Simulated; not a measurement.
Here is a calculation.

Contents of input.yaml:

```yaml
crystal:
  lattice:
    - [0.0, 3.4390000555, 3.4390000555]
    - [3.4390000555, 0.0, 3.4390000555]
    - [3.4390000555, 3.4390000555, 0.0]
  atoms:
    - { symbol: Pb, position: [0.25, 0.25, 0.25] }
    - { symbol: Pb, position: [0.0, 0.0, 0.0] }
hamiltonian:
  xc: pbesol
  pseudopotentials: { kind: paw }
kpoints:
  mp_grid: { grid: [7, 7, 7] }
scf:
  occupations: { method: fermi_dirac, width: 0.05 }
output:
  forces: true
  stress: true
  eigenvalues: true
relax:
  f_tol: 0.01
  max_steps: 40
  cell: { stress_tol: 0.05, p_target: 10.0 }
```

Potentials or basis: built-in PAW.

Run with:

```bash
$ dft run input.yaml --threads 2 --pin off --max-ram 5632MiB --backend cpu --events-out ev --progress --plain --runs-dir out
```

(1) Predict the band gap on the k mesh.

(2) What does it give for the relaxed cell?

(3) What does it give for the space group after relaxing (to 0.05 Å)?

(4) Estimate the relaxed volume.

Results:

(1) none (metal or under the smearing width).

(2) a = 4.570 Å, b = 4.570 Å, c = 4.570 Å, α = 60.00°, β = 60.00°, γ = 60.00°.

(3) Fd-3m (No. 227).

(4) 33.74 Å³/atom.

Caveat: the volume moved by over 15 %; the PAW data sets come from PBE, with cores solved anew for the run's functional, which leaves a small shift of forces and pressure.

The PBEsol cell relaxation behind this (2 atoms in its input) took 4.8 s on 2 threads of Intel Xeon Platinum 8259CL (Skylake/Cascade Lake), with a peak memory of 0.42 GiB. The host was shared with other jobs. The program was a development build.
